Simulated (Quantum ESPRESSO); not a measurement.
# AlP (F-43m) in Quantum ESPRESSO: settings compared

Aim: see how the results for AlP move with the level of theory and the settings. Levels: PBEsol, PBE. Tasks: phonons.

Program: Quantum ESPRESSO 7.5. These are calculated values, not measurements. Logs are shortened: lines on timing, memory, paths and dates and some standing lists are left out, and cuts for length are marked.

**Measured values to compare with.**

A printed reference work, textbook reports, for a bulk crystal of AlP: high-frequency dielectric constant 7.56.

How close the calculation comes is told below.

### 1 The structure

The structure is cubic, space group F-43m (No. 216). Conventional cell: a = 5.451 Å, b = 5.451 Å, c = 5.451 Å, α = 90.00°, β = 90.00°, γ = 90.00°. P (site symmetry -43m) is surrounded by 4 Al at 2.36 Å. Around Al (site symmetry -43m) lie 4 P at 2.36 Å.

### 2 Phonons, PBEsol

Input file pw.in:

```
&CONTROL
  calculation = 'scf'
  prefix = 'pwscf'
  outdir = './tmp'
  pseudo_dir = './pseudo'
  tprnfor = .true.
  tstress = .true.
  disk_io = 'low'
/
&SYSTEM
  ibrav = 0
  nat = 2
  ntyp = 2
  ecutwfc = 44
  nbnd = 9
  occupations = 'smearing'
  smearing = 'fd'
  degauss = 0.00367493
/
&ELECTRONS
  conv_thr = 4d-10
  electron_maxstep = 120
  mixing_beta = 0.5
/
ATOMIC_SPECIES
P     30.9738 P.upf
Al    26.9815 Al.upf
CELL_PARAMETERS angstrom
   0.0000000000    2.7255000000    2.7255000000
   2.7255000000    0.0000000000    2.7255000000
   2.7255000000    2.7255000000    0.0000000000
ATOMIC_POSITIONS crystal
P      0.7500000000    0.7500000000    0.7500000000
Al     0.0000000000    0.0000000000    0.0000000000
K_POINTS automatic
6 6 6 1 1 1
```

Input file relax.in:

```
&CONTROL
  calculation = 'vc-relax'
  prefix = 'pwscf'
  outdir = './tmp'
  pseudo_dir = './pseudo'
  tprnfor = .true.
  tstress = .true.
  disk_io = 'low'
  nstep = 40
  forc_conv_thr = 0.0001
  etot_conv_thr = 1d-06
/
&SYSTEM
  ibrav = 0
  nat = 2
  ntyp = 2
  ecutwfc = 44
  nbnd = 9
  occupations = 'smearing'
  smearing = 'fd'
  degauss = 0.00367493
/
&ELECTRONS
  conv_thr = 4d-10
  electron_maxstep = 120
  mixing_beta = 0.5
/
&IONS
  ion_dynamics = 'bfgs'
/
&CELL
  cell_dynamics = 'bfgs'
  press = 0
  press_conv_thr = 0.2
/
ATOMIC_SPECIES
P     30.9738 P.upf
Al    26.9815 Al.upf
CELL_PARAMETERS angstrom
   0.0000000000    2.7255000000    2.7255000000
   2.7255000000    0.0000000000    2.7255000000
   2.7255000000    2.7255000000    0.0000000000
ATOMIC_POSITIONS crystal
P      0.7500000000    0.7500000000    0.7500000000
Al     0.0000000000    0.0000000000    0.0000000000
K_POINTS automatic
6 6 6 1 1 1
```

Input file scf2.in:

```
&CONTROL
  calculation = 'scf'
  prefix = 'pwscf'
  outdir = './tmp'
  pseudo_dir = './pseudo'
  tprnfor = .true.
  tstress = .true.
  disk_io = 'low'
/
&SYSTEM
  ibrav = 0
  nat = 2
  ntyp = 2
  ecutwfc = 44
  nbnd = 9
  occupations = 'fixed'
/
&ELECTRONS
  conv_thr = 1d-13
  electron_maxstep = 120
  mixing_beta = 0.5
  startingpot = 'file'
  startingwfc = 'file'
/
ATOMIC_SPECIES
P     30.9738 P.upf
Al    26.9815 Al.upf
CELL_PARAMETERS angstrom
   0.0000000000    2.7344349933    2.7344349933
   2.7344349933    0.0000000000    2.7344349933
   2.7344349933    2.7344349933    0.0000000000
ATOMIC_POSITIONS crystal
P      0.7500000000    0.7500000000    0.7500000000
Al     0.0000000000    0.0000000000    0.0000000000
K_POINTS automatic
6 6 6 1 1 1
```

Input file ph.in:

```
phonons of AlP
&INPUTPH
  prefix = 'pwscf'
  outdir = './tmp'
  tr2_ph = 1d-16
  fildyn = 'dyn'
  niter_ph = 60
  alpha_mix(1) = 0.7
  epsil = .true.
/
0.0000000000 0.0000000000 0.0000000000
```

Input file dynmat.in:

```
&INPUT
  fildyn = 'dyn'
  asr = 'crystal'
  lperm = .true.
  filout = 'dynmat.disp'
  fileig = 'dynmat.eig'
/
```

Input file dynmat_lo.in:

```
&INPUT
  fildyn = 'dyn'
  asr = 'crystal'
  filout = 'dynmat_lo.disp'
  fileig = 'dynmat_lo.eig'
  q(1) = 0
  q(2) = 0
  q(3) = 1
/
```

Potentials or basis: PseudoDojo 0.4.1 SR PBEsol standard.

Run with:

```sh
OMP_NUM_THREADS=1 pw.x -in pw.in > pw.out
OMP_NUM_THREADS=1 pw.x -in relax.in > relax.out
OMP_NUM_THREADS=1 pw.x -in scf2.in > scf2.out
OMP_NUM_THREADS=1 ph.x -in ph.in > ph.out
OMP_NUM_THREADS=1 dynmat.x -in dynmat.in > dynmat.out
OMP_NUM_THREADS=1 dynmat.x -in dynmat_lo.in > dynmat_lo.out
```

pw.out:

```text
This program is part of the open-source Quantum ESPRESSO suite
     for quantum simulation of materials; please cite
[... 9 lines left out ...]
     --------------------
     sticks:   dense  smooth     PW     G-vecs:    dense   smooth      PW
     Sum         649     649    199                10849    10849    1917

     Using Slab Decomposition

     bravais-lattice index     =            0
     lattice parameter (alat)  =       7.2838  a.u.
     unit-cell volume          =     273.2531 (a.u.)^3
     number of atoms/cell      =            2
     number of atomic types    =            2
     number of electrons       =         8.00
     number of Kohn-Sham states=            9
     kinetic-energy cutoff     =      44.0000  Ry
     charge density cutoff     =     176.0000  Ry
     scf convergence threshold =      4.0E-10
     mixing beta               =       0.5000
     number of iterations used =            8  plain     mixing
     Exchange-correlation= PBESOL
                           (   1   4  10   8   0   0   0)

     celldm(1)=   7.283834  celldm(2)=   0.000000  celldm(3)=   0.000000
     celldm(4)=   0.000000  celldm(5)=   0.000000  celldm(6)=   0.000000

     crystal axes: (cart. coord. in units of alat)
               a(1) = (   0.000000   0.707107   0.707107 )
               a(2) = (   0.707107   0.000000   0.707107 )
               a(3) = (   0.707107   0.707107   0.000000 )

     reciprocal axes: (cart. coord. in units 2 pi/alat)
               b(1) = ( -0.707107  0.707107  0.707107 )
               b(2) = (  0.707107 -0.707107  0.707107 )
               b(3) = (  0.707107  0.707107 -0.707107 )

     PseudoPot. # 1 for P  read from file:
     P.upf
     Pseudo is Norm-conserving + core correction, Zval =  5.0
     Generated using ONCVPSP code by D. R. Hamann
     Using radial grid of 1298 points,  6 beta functions with:
                l(1) =   0
                l(2) =   0
                l(3) =   1
                l(4) =   1
                l(5) =   2
                l(6) =   2

     PseudoPot. # 2 for Al read from file:
     Al.upf
     Pseudo is Norm-conserving + core correction, Zval =  3.0
     Generated using ONCVPSP code by D. R. Hamann
     Using radial grid of 1876 points,  6 beta functions with:
                l(1) =   0
                l(2) =   0
                l(3) =   1
                l(4) =   1
                l(5) =   2
                l(6) =   2

     atomic species   valence    mass     pseudopotential
     P                 5.00    30.97380     P ( 1.00)
     Al                3.00    26.98150     Al( 1.00)

     24 Sym. Ops. (no inversion) found

   Cartesian axes

     site n.     atom                  positions (alat units)
         1        P      tau(   1) = (   1.0606602   1.0606602   1.0606602  )
         2        Al     tau(   2) = (   0.0000000   0.0000000   0.0000000  )

     number of k points=    28  Fermi-Dirac smearing, width (Ry)=  0.0037
                       cart. coord. in units 2pi/alat
        k(    1) = (   0.0589256   0.0589256   0.0589256), wk =   0.0185185
        k(    2) = (   0.1767767   0.1767767  -0.0589256), wk =   0.0555556
        k(    3) = (   0.2946278   0.2946278  -0.1767767), wk =   0.0555556
        k(    4) = (  -0.2946278  -0.2946278   0.4124790), wk =   0.0555556
        k(    5) = (  -0.1767767  -0.1767767   0.2946278), wk =   0.0555556
        k(    6) = (  -0.0589256  -0.0589256   0.1767767), wk =   0.0555556
[... 20 lines left out ...]
        k(   27) = (   0.2946278   0.2946278   0.2946278), wk =   0.0185185
        k(   28) = (  -0.2946278  -0.2946278   0.8838835), wk =   0.0555556

     Dense  grid:    10849 G-vectors     FFT dimensions: (  32,  32,  32)

     Initial potential from superposition of free atoms

     starting charge       7.9975, renormalised to       8.0000
     Starting wfcs are    8 randomized atomic wfcs +    1 random wfcs

     Self-consistent Calculation

     iteration #  1     ecut=    44.00 Ry     beta= 0.50
     Davidson diagonalization with overlap
     ethr =  1.00E-02,  avg # of iterations =  6.7

     total energy              =     -18.55416063 Ry
     estimated scf accuracy    <       0.08864149 Ry
[... 43 lines left out ...]
     iteration #  8     ecut=    44.00 Ry     beta= 0.50
     Davidson diagonalization with overlap
     ethr =  2.65E-10,  avg # of iterations =  1.6

     End of self-consistent calculation

          k = 0.0589 0.0589 0.0589 (  1363 PWs)   bands (ev):

    -6.4579   4.3790   4.9524   4.9524   8.5911   9.6695   9.6695   9.6759
    13.5213

          k = 0.1768 0.1768-0.0589 (  1355 PWs)   bands (ev):

    -6.0564   2.6193   4.1489   4.8423   8.8894   9.9566   9.9747  11.0810
    12.4832

          k = 0.2946 0.2946-0.1768 (  1356 PWs)   bands (ev):

    -5.2210   0.3387   3.7649   4.4113   8.3541   9.9029  10.0335  12.7875
    13.6903

          k =-0.2946-0.2946 0.4125 (  1357 PWs)   bands (ev):
[... 16 lines left out ...]
    -5.8578   2.4347   4.0050   4.0081   8.3688   9.6085  10.9538  11.3036
    12.7769

          k = 0.4125 0.1768-0.0589 (  1346 PWs)   bands (ev):

    -5.1647   0.9803   2.9335   3.7059   8.3598   9.6625  10.7603  12.2132
    14.3062

          k =-0.1768-0.4125 0.5303 (  1347 PWs)   bands (ev):
[... 6 lines left out ...]
    -4.9052   0.4896   2.3475   3.9234   9.0406   9.8327  11.1589  11.9043
    13.6510

          k = 0.0589-0.1768 0.2946 (  1354 PWs)   bands (ev):

    -5.6796   1.7506   3.5353   4.4243   8.9463   9.7934  10.6902  10.9726
    12.9413

          k = 0.5303 0.0589 0.0589 (  1343 PWs)   bands (ev):
[... 6 lines left out ...]
    -4.1971  -0.0860   2.0771   2.8006   7.4609   8.8351  13.1013  14.4658
    15.2735

          k = 0.0589-0.4125 0.5303 (  1343 PWs)   bands (ev):

    -4.3224   0.0319   1.6044   3.2841   8.1973  10.8641  11.9659  12.6933
    13.7667

          k = 0.1768-0.2946 0.4125 (  1350 PWs)   bands (ev):

    -4.8532  -0.0877   3.1718   3.9919   8.6841   9.4475  10.7544  12.5579
    14.6445

          k =-0.6482 0.0589 0.0589 (  1343 PWs)   bands (ev):

    -4.2234  -0.1977   2.6142   2.9546   6.7175   7.7486  15.0495  15.0694
    16.3885

          k =-0.5303 0.1768-0.0589 (  1342 PWs)   bands (ev):

    -4.6056   0.3370   2.4106   3.1013   7.7828   9.1082  11.8434  13.6257
    15.4666

          k =-0.4125 0.0589 0.0589 (  1342 PWs)   bands (ev):

    -5.3092   1.3988   3.3517   3.5064   7.6593   8.7651  12.1316  12.4720
    14.2804

          k = 0.1768 0.1768 0.1768 (  1351 PWs)   bands (ev):
[... 31 lines left out ...]
    -4.1700   0.0483   1.7176   2.5189   8.7459  10.2977  11.3165  12.5591
    15.2422

          k =-0.7660 0.1768 0.1768 (  1336 PWs)   bands (ev):

    -4.2328  -0.0372   1.6274   3.2847   7.3745  10.0838  13.1393  13.2133
    14.7933

          k = 0.2946 0.2946 0.2946 (  1356 PWs)   bands (ev):
[... 6 lines left out ...]
    -4.6528  -0.3081   2.7968   3.9567   8.3988   9.9884  10.6937  13.2556
    15.0449

     the Fermi energy is     5.8269 ev

!    total energy              =     -18.56673005 Ry
     estimated scf accuracy    <          1.9E-10 Ry
     smearing contrib. (-TS)   =      -0.00000000 Ry
     internal energy E=F+TS    =     -18.56673005 Ry

     The total energy is F=E-TS. E is the sum of the following terms:
     one-electron contribution =       3.35307879 Ry
     hartree contribution      =       1.80903019 Ry
     xc contribution           =      -6.26012848 Ry
     ewald contribution        =     -17.46871055 Ry

     convergence has been achieved in   8 iterations

     Forces acting on atoms (cartesian axes, Ry/au):

     atom    1 type  1   force =    -0.00000000    0.00000000   -0.00000000
     atom    2 type  2   force =    -0.00000000    0.00000000   -0.00000000

     Total force =     0.000000     Total SCF correction =     0.000000

     Computing stress (Cartesian axis) and pressure

          total   stress  (Ry/bohr**3)                   (kbar)     P=        8.70
   0.00005911  -0.00000000  -0.00000000            8.70       -0.00       -0.00
  -0.00000000   0.00005911   0.00000000           -0.00        8.70        0.00
  -0.00000000   0.00000000   0.00005911           -0.00        0.00        8.70

=------------------------------------------------------------------------------=
   JOB DONE.
=------------------------------------------------------------------------------=
```

Wall time 64 s (1 thread of Arm Neoverse V1, shared host); peak memory 0.05 GiB.

What came out:

```yaml
Free_energy: -252.6143 eV
Relaxed_volume: 20.45 Å³/atom
Relaxed_cell: a = 3.867 Å, b = 3.867 Å, c = 3.867 Å, α = 60.00°, β = 60.00°, γ = 60.00°
Space_group_after_relaxing_to_0.05_Å: F-43m (No. 216)
Pressure_after_relaxing: 0.0 GPa
Electronic_dielectric_tensor_diagonal: 8.31
Born_charges_mean_of_the_diagonal: P -2.21; Al +2.21 e
Highest_phonon_frequency_at_Γ_LO-TO_splitting_left_out: 436 cm⁻¹
Static_dielectric_tensor_diagonal: 10.46
```

Step by step:
| step | energy change (eV) | largest force (eV/Å) | pressure (GPa) | volume (Å³) |
| --- | --- | --- | --- | --- |
| 1 | 0.0000 | 0.0000 | 0.87 | 40.49 |
| 2 | -0.0008 | 0.0000 | 0.47 | 40.67 |
| 3 | -0.0011 | 0.0000 | 0.05 | 40.87 |
| 4 | -0.0011 | 0.0000 | 0.00 | 40.89 |

Final structure:
```
P Al
1.0
     0.00000    2.73443    2.73443
     2.73443    0.00000    2.73443
     2.73443    2.73443    0.00000
P Al
1 1
Cartesian
  4.1017 4.1017 4.1017
  0.0000 0.0000 0.0000
```

Phonon frequencies in cm⁻¹ (negative: imaginary):
```
              q point           frequencies
(0.000, 0.000, 0.000)  -7 -7 -7 436 436 436
```

Electronic dielectric tensor:
```
8.31 0.00 0.00
0.00 8.31 0.00
0.00 0.00 8.31
```

Born effective charge tensors (e):
atom 1, P
```
-2.21  0.00  0.00
 0.00 -2.21  0.00
 0.00  0.00 -2.21
```
atom 2, Al
```
2.21 0.00 0.00
0.00 2.21 0.00
0.00 0.00 2.21
```

Optical modes at Γ, degenerate ones joined, polar ones without the macroscopic field:
| cm⁻¹ | components | symmetry | active in | IR intensity, summed ((D/Å)²/amu) |
| --- | --- | --- | --- | --- |
| 436 | 3 | T2 | IR and Raman | 23.48 |

Zone-centre frequencies without and with the macroscopic field along z (cm⁻¹):
```
                optical modes in rising order
       without                    436 436 436
with the field                    436 436 489
```

Static dielectric tensor, electrons and zone-centre modes:
```
10.46  0.00  0.00
 0.00 10.46  0.00
 0.00  0.00 10.46
```

[end of part 1 of 2]
